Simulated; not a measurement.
# GdY5H6Se6: frames of a relaxation, 1 Gd, 5 Y on the 6 sites of Gd, cell and atoms relaxed

Computed with a plane-wave PAW code (scalar-relativistic, PAW set soft_2): PBEsol+U (Gd 6 eV), collinear spin, 420 eV cutoff, k-mesh 3×3×2.

Positions in Å and forces in eV/Å; free energies count from the last frame, each frame in a plane-wave basis chosen at its own cell.

```
18
Lattice="5.703 -3.293 0.000 0.000 6.585 0.000 0.000 0.000 7.716" Properties=species:S:1:pos:R:3:forces:R:3 pbc="T T T" step=1 dE=0.074eV
Gd    5.690   -3.318    3.847    0.164    0.402    0.038
Y     5.690   -3.298    0.006    0.002    0.060   -0.092
Y     3.772    0.021    3.880    0.254   -0.134   -0.200
Y     3.785   -0.005    0.033    0.097   -0.028   -0.287
Y     1.889    3.279    3.866    0.028    0.202   -0.135
Y     1.884    3.315   -0.034    0.142   -0.240    0.235
H    -0.017    2.193   -0.034    0.030    0.030    0.053
H    -0.005    2.219    3.885   -0.055   -0.042   -0.050
H     3.811    2.172   -0.019   -0.109    0.123    0.023
H     3.799    2.220    3.843   -0.159   -0.169    0.029
H     1.892    5.487    0.018   -0.013    0.018   -0.035
H     1.912    5.528    3.875   -0.026   -0.261   -0.042
Se    1.887    1.106    1.923    0.029    0.066   -0.045
Se    1.888    1.082    5.789    0.048    0.124    0.116
Se   -0.021    4.394    1.942    0.104   -0.166   -0.184
Se   -0.006    4.396    5.772   -0.055   -0.100    0.227
Se    3.810    4.388    1.940   -0.237    0.053   -0.161
Se    3.820    4.387    5.735   -0.244    0.063    0.510
```

```
18
Lattice="5.702 -3.292 0.000 0.000 6.584 0.000 0.000 0.000 7.724" Properties=species:S:1:pos:R:3:forces:R:3 pbc="T T T" step=4 dE=0.000eV
Gd    5.694   -3.289    3.860    0.001    0.003    0.001
Y     5.694   -3.290   -0.002    0.000    0.001   -0.001
Y     3.793    0.003    3.861    0.003   -0.001   -0.003
Y     3.793    0.002   -0.001    0.001    0.001   -0.002
Y     1.892    3.295    3.861    0.001    0.001   -0.001
Y     1.893    3.295   -0.002    0.000   -0.002    0.002
H    -0.008    2.195   -0.003    0.001   -0.003    0.003
H    -0.009    2.213    3.863    0.000    0.002   -0.003
H     3.796    2.198   -0.002    0.001    0.004    0.002
H     3.780    2.191    3.860   -0.005   -0.005    0.001
H     1.890    5.490    0.000   -0.002    0.002   -0.002
H     1.906    5.483    3.862    0.001   -0.005   -0.002
Se    1.899    1.104    1.924   -0.002   -0.002    0.001
Se    1.899    1.104    5.797   -0.003    0.000    0.000
Se   -0.009    4.385    1.925    0.001    0.002   -0.001
Se   -0.009    4.385    5.797    0.000    0.002    0.001
Se    3.787    4.396    1.924    0.001   -0.001   -0.001
Se    3.787    4.396    5.797    0.000   -0.001    0.005
```

Caveats: open f or d shells may hold a state above the lowest.

Run time: the PBEsol+U cell relaxation behind this (18 atoms in its input) took 70 s of wall time on 8 threads of Arm Neoverse V1, with a peak memory of 1.8 GiB. The command was `dft run input.yaml --threads 8 --pin off --max-ram 14336MiB --backend cpu --events-out ev --progress --plain --runs-dir out`. The host was shared with other jobs. The program was a development build.
